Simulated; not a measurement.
**Zone-centre modes in Na$_{3}$ClO**

Method: DFT PBEsol, scalar-relativistic, plane waves, PAW. The runs took a 420 eV cutoff, a Γ-centred 6×6×6 mesh and Gaussian smearing (0.05 eV). No spin polarisation.

The undisturbed cell (relaxed at this level; it needn't be the usual structure):

```
Na Cl O
1.0
     4.47620    0.00000    0.00000
     0.00000    4.47620    0.00000
     0.00000    0.00000    4.47620
Na Cl O
3 1 1
Direct
  0.50000 0.00000 0.00000
  0.00000 0.50000 0.00000
  0.00000 0.00000 0.50000
  0.50000 0.50000 0.50000
  0.00000 0.00000 0.00000
```

Harmonic modes by finite displacements of 0.02 Å, without the LO–TO term.

**Question.** At this geometry, is the structure stable against these modes?

**Answer.** Yes: no mode is imaginary beyond 10 cm⁻¹, and only the three translations lie near zero.

**Question.** List the wavenumbers in cm⁻¹.

**Answer.** 0, 0, 0, 75, 75, 75, 92, 92, 92, 217, 217, 217, 404, 404, 404.

Cost: 1 run of about 0.25 core-minutes, on Intel Xeon Platinum 8488C (Sapphire Rapids) (shared hosts).